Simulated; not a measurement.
CsAu, DFT, PBEsol, all-electron LAPW, scalar-relativistic, run on 1 thread of Arm Neoverse V2 on a shared host.

The structure is an experimental refinement, used without relaxation. The listed cell was then made from it by scaling, straining or moving an atom.

Command: `dft run input.yaml --threads 1 --pin off --max-ram 3072MiB --backend cpu --events-out ev --progress --plain --runs-dir out`

```yaml
crystal:
  lattice:
    - [4.2861994973, 0.0, 0.0]
    - [0.0, 4.2861994973, 0.0]
    - [0.0, 0.0, 4.2861994973]
  atoms:
    - { symbol: Cs, position: [0.5, 0.5, 0.5] }
    - { symbol: Au, position: [0.0, 0.0, 0.0] }
kpoints:
  mp_grid: { grid: [10, 10, 10] }
  band_path:
    path:
      - [0.0, 0.0, 0.0]
      - [0.0, 0.5, 0.0]
      - [0.5, 0.5, 0.0]
      - [0.0, 0.0, 0.0]
      - [0.5, 0.5, 0.5]
      - [0.0, 0.5, 0.0]
      - [0.5, 0.5, 0.5]
      - [0.5, 0.5, 0.0]
    npoints: 5
scf:
  occupations: { method: fermi_dirac, width: 0.05 }
hamiltonian:
  xc: pbesol
  pseudopotentials: { kind: all_electron, lapw: { basis_error: 0.0005 } }
output:
  forces: true
  stress: true
  eigenvalues: true
```

Task: How large is the problem that the program sets up?

Result: 56 irreducible k-points, 251 plane waves at Γ, 36 bands.

Task: Estimate the wall time and the peak memory.

Result: 20 s of wall time for 9 SCF iterations, with a peak of 0.37 GiB. Times on shared machines scatter by tens of per cent.
